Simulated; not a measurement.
# Collinear states of BaCr2As2

All numbers below come from DFT PBE, scalar-relativistic, plane waves, PAW.

```yaml
crystal:
  lattice:
    - [-2.06510, 2.06510, 6.49669]
    - [2.06510, -2.06510, 6.49669]
    - [2.06510, 2.06510, -6.49669]
  atoms:
    - { symbol: Ba, position: [0.00000, 0.00000, 0.00000] }
    - { symbol: Cr, position: [0.75000, 0.25000, 0.50000] }
    - { symbol: Cr, position: [0.25000, 0.75000, 0.50000] }
    - { symbol: As, position: [0.35179, 0.35179, 0.00000] }
    - { symbol: As, position: [0.64821, 0.64821, 0.00000] }
```

The plane-wave cutoff is 420 eV, the Γ-centred k-mesh is 12×12×12 and the occupation rule is Gaussian smearing, 0.1 eV. The list of starting moments (μB, in atom order) is 0 3 3 0 0. The check for lower electronic states after the SCF is off.

All runs keep this geometry, which isn't relaxed for the lowest state (largest force there 0.657 eV/Å, pressure 0.7 GPa) and needn't be a stable compound; relaxing each order would shift the differences by some 10 meV/atom, going by the pressures and a bulk modulus of about 150 GPa. Signs run over the atoms with starting moments. The large starts are 0 4.5 4.5 0 0 μB. The small starts are 0 0.5 0.5 0 0 μB. Site moments are spin moments in atom-centred spheres that scale with the neighbour distance. The states are those that the runs reached from these starts; a lower one can exist.

Starts tried: no spin; ferromagnetic; large parallel starting moments; antiferromagnetic in the cell, signs +-; small parallel starting moments. Which state comes out lowest, and what are the moments?

The lowest state is antiferromagnetic, reached from the start “antiferromagnetic in the cell, signs +-”, with site moments (μB) Cr +2.47, Cr -2.47.

```
                                  start ends energy above lowest (meV/atom) site moments (μB) gap on mesh (eV) P (GPa)
                                no spin non-magnetic                             159                none over 0.05             metal     -5.4
                          ferromagnetic ferromagnetic                            24.5  Cr +2.18 (×2), As -0.08 (×2) metal     -0.4
        large parallel starting moments ferromagnetic                            24.5  Cr +2.18 (×2), As -0.08 (×2) metal     -0.4
antiferromagnetic in the cell, signs +-  antiferromagnetic                            0.00            Cr +2.47, Cr -2.47             metal      0.7
        small parallel starting moments ferromagnetic                            24.5  Cr +2.18 (×2), As -0.08 (×2) metal     -0.4
```

Cost: 5 runs of about 18 core-minutes in all, on Arm Neoverse V1 (shared hosts).